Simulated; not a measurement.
AgPt₃: all-electron results

```
Ag Pt
1.0
     4.00684    0.00000    0.00000
     0.00000    4.00684    0.00000
     0.00000    0.00000    4.00684
Ag Pt
1 3
Direct
  0.00000 0.00000 0.00000
  0.00000 0.50000 0.50000
  0.50000 0.50000 0.00000
  0.50000 0.00000 0.50000
```

Atom numbers follow the list: Ag1, Pt2, Pt3, Pt4.

The cell is the one relaxed in the Materials Project (mp-30353), not relaxed further here; entries there can be hypothetical.

Spin polarisation is left out, and whether a magnetic state lies lower isn't shown here.

Spin–orbit coupling is left out, though it moves levels of the heavy atoms by tenths of an eV or more.

Levels of theory: DFT, PBE, all-electron LAPW, scalar-relativistic; DFT, PBE, PAW with the program's default frozen-core files, scalar-relativistic.

For LAPW: a Γ-centred 10×10×10 k mesh, Fermi–Dirac smearing of 0.05 eV, basis error target 1 meV/atom, no spin polarisation. PAW takes a cutoff of 420 eV at this cell. The runs share mesh, smearing and spin set-up. Values come from LAPW unless marked.

- Band gap: none: with an odd electron count and no spin polarisation the bands can't all be full, a metal in this set-up (spin order or a larger cell could open a gap)
- Density of states at the Fermi level (0.2 eV bin): 3.91 states/eV per cell
- Volume per atom: 16.08 Å³

Pressure at this cell: what does the calculation give?

-1.10 GPa.

Give the computed value. Bader charges (from the PAW run).

Ag1 +0.31, Pt2 -0.10 e.

Predict this quantity. Löwdin charges (with 0.49 e of the cell spilling out of the atomic basis, so their sizes and signs hang on that basis).

Ag1 0.41, Pt2 0.03 e.

Of two timed runs behind this (inputs of 4 atoms), the shorter took 33 s of wall time and the longer 3.1 min, on one thread (processor not recorded). The program was a development build.
